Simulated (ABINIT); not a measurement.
Ta2C:

```
Ta C
1.0
     3.10590    0.00000    0.00000
    -1.55295    2.68979    0.00000
     0.00000    0.00000    4.94640
Ta C
2 1
Direct
  0.66667 0.33333 0.74799
  0.33333 0.66667 0.25201
  0.00000 0.00000 0.00000
```

- Program: ABINIT 10.8.3 (patched build)
- Task: relaxation of cell and atoms
- Functional: r2SCAN
- Potentials or basis: JTH PAW PBE v2.0
- Cutoff: 626 eV
- k mesh: 5 × 5 × 3
- Occupations: fermi-dirac, width 0.05 eV
- Spin: no spin polarisation

At the start: pressure 2.1 GPa; volume 13.77 Å³/atom.

Where does the relaxation end?

Over 6 steps the energy falls by 2.2 meV/atom and the volume is 13.83 Å³/atom (+0.4 %); space group P-3m1 (No. 164, to 0.05 Å).

The path:
```tsv
step	energy change (eV)	largest force (eV/Å)	pressure (GPa)	volume (Å³)
1	0.0000	0.4905	2.07	41.32
2	-0.0030	0.2652	-0.16	41.59
3	-0.0045	0.0945	-0.60	41.61
4	-0.0054	0.0102	-0.28	41.54
5	-0.0067	0.0117	-0.03	41.50
6	-0.0067	0.0010	0.02	41.50
```

Final structure:
```
Ta C
1.0
     3.11237    0.00000    0.00000
    -1.55619    2.69540    0.00000
     0.00000    0.00000    4.94669
Ta C
2 1
Direct
  0.66667 0.33333 0.74544
  0.33333 0.66667 0.25456
  0.00000 0.00000 0.00000
```

Caveat: the k mesh is coarse (spacing up to 0.47 Å⁻¹), so the values aren't converged; the PAW data sets were made with another functional, which shifts forces and pressure a little.

The r2SCAN cell relaxation behind this (3 atoms in its input) needed 4.5 min of wall time on one thread of Arm Neoverse V2. The command was `abinit run.abi > log 2>&1`. The host was shared with other jobs, which can slow a run.
